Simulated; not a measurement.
**Calculated ²⁰¹Hg nuclear quadrupole resonance for HgH2SO5**

Cell: a computed structure from the Materials Project (it need not be an observed phase), taken as it stands.

Space group Pna2_1 (No. 33); a = 8.0535, b = 9.1350, c = 5.5531 Å.

| site | Wyckoff | site symmetry | x | y | z |
| --- | --- | --- | --- | --- | --- |
| Hg | 4a | 1 | 0.3674 | 0.7074 | 0.7512 |
| H5 | 4a | 1 | 0.3002 | 0.0063 | 0.7515 |
| H9 | 4a | 1 | 0.4707 | 0.9870 | 0.8871 |
| S | 4a | 1 | 0.4075 | 0.3586 | 0.7500 |
| O17 | 4a | 1 | 0.3809 | 0.2667 | 0.5294 |
| O18 | 4a | 1 | 0.8806 | 0.2336 | 0.9702 |
| O25 | 4a | 1 | 0.2776 | 0.4800 | 0.7501 |
| O29 | 4a | 1 | 0.4075 | 0.9544 | 0.7444 |
| O33 | 4a | 1 | 0.5755 | 0.4202 | 0.7501 |

One atom of each set is listed.

Computed with an electronic-structure code: DFT, r2SCAN, plane waves and PAW, scalar-relativistic, 500 eV cutoff, Γ-centred 3×3×5 k-points, Fermi–Dirac smearing 0.02 eV.

²⁰¹Hg: I = 3/2, Q = 387.0 mb (year-2017 value). Static lattice, zero field.

Problem. Predict the zero-field ²⁰¹Hg lines of each site.

Solution. For I = 3/2 there is one line, ν = (|C_Q|/2)(1 + η²/3)^½.

| site | atoms | V_zz (10²¹ V/m²) | C_Q (MHz) | η | line frequencies (MHz) |
| --- | --- | --- | --- | --- | --- |
| Hg | 4 | -26.6 | -249 | 0.27 | 126.0 |

At this cell the principal stresses reach 5 GPa in size with r2SCAN, which can matter for small gradients. The largest force is 0.6 eV/Å, so the atoms aren't at the calculated equilibrium and relaxing them would move these values. Spin–orbit coupling is left out, which by the program's warning shifts gradients at and beside heavy atoms such as Hg by some per cent, and by up to a factor of two.

Timing: the run behind this (36 atoms in its input) took 4.8 min of wall time on one thread of Arm Neoverse V1. Launch command: `dft run input.yaml --threads 1 --pin off --max-ram 2560MiB --backend cpu --events-out ev --progress --plain --runs-dir out`. The host was shared, and the program was a development build.
